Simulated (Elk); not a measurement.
# Turning relativity up and down in Cd$_{2}$Hg

```yaml
crystal:
  lattice:
    - [-2.00902, 2.00902, 4.29087]
    - [2.00902, -2.00902, 4.29087]
    - [2.00902, 2.00902, -4.29087]
  atoms:
    - { symbol: Cd, position: [0.33421, 0.33421, 0.00000] }
    - { symbol: Cd, position: [0.66579, 0.66579, 0.00000] }
    - { symbol: Hg, position: [0.00000, 0.00000, 0.00000] }
```

The cell is Materials Project entry mp-11299, used as a structure alone.

All numbers are LDA results (scalar-relativistic) from Elk 11.2.3 (with local patches), with a Γ-centred 11×11×11 k mesh, Fermi–Dirac smearing of 0.054 eV, R·Kmax = 7.5, lmax = 8, sphere radii Cd 2.47, Hg 2.66 bohr, no spin polarisation. Methods: all-electron APW+lo with Dirac cores.

Spin–orbit coupling is left out of the bands (the Dirac cores keep it), which matters for the heavy atoms. Elk's basis wasn't converged run by run.

The speed of light is multiplied by the factor in the first column at a fixed cell: 100 is the non-relativistic limit, and factors under 1 make relativity stronger than in nature. Core levels are depths below the Fermi level (valence top where gapped); d and s states are counted within 12 eV under the Fermi level.

```
c/c0  N(EF), interpolated DOS (states/eV/atom)  Hg 5s (eV)  Hg 4p splitting (eV)  centre of filled d (eV)  filled s in the sphere (e)  sphere electrons − Z, Hg
 0.9                                      0.28       123.7                138.83                        ?                        1.04                    -1.297
   1                                      0.29       115.4                104.33                    -6.98                        0.91                    -1.360
   2                                      0.29        95.1                 21.16                    -8.56                        0.63                    -1.504
 100                                      0.29        89.9                  0.01                        ?                        0.57                    -1.538
```

Give the missing entry: row "0.9", column "centre of filled d (eV)".

-6.41.

Give the missing entry: row "100", column "centre of filled d (eV)".

-9.05.

One more run gave N(EF), interpolated DOS (states/eV/atom) = 0.29, Hg 5s (eV) = 90.7, Hg 4p splitting (eV) = 3.21, centre of filled d (eV) = -8.97, filled s in the sphere (e) = 0.57, sphere electrons − Z, Hg = -1.533. By which factor was the speed of light scaled?

5. The s level of the table deepens steadily as c falls, which places it among the rows.

How does the Hg 4p splitting scale with c?

From c/c0 = 0.9 to 2 it falls from 138.83 to 21.16 eV, a power of c^-2.36. First-order theory gives c^−2; the excess comes from higher orders in (Z/c)², which pull the p1/2 state in.

Timing: 5 timed runs behind this (inputs of 3 atoms) needed 2.8 to 3 min of wall time each (median 2.8 min), on one thread of Arm Neoverse N1. Launch command: `OMP_NUM_THREADS=1 elk`. The hosts were shared, so the times are rough.
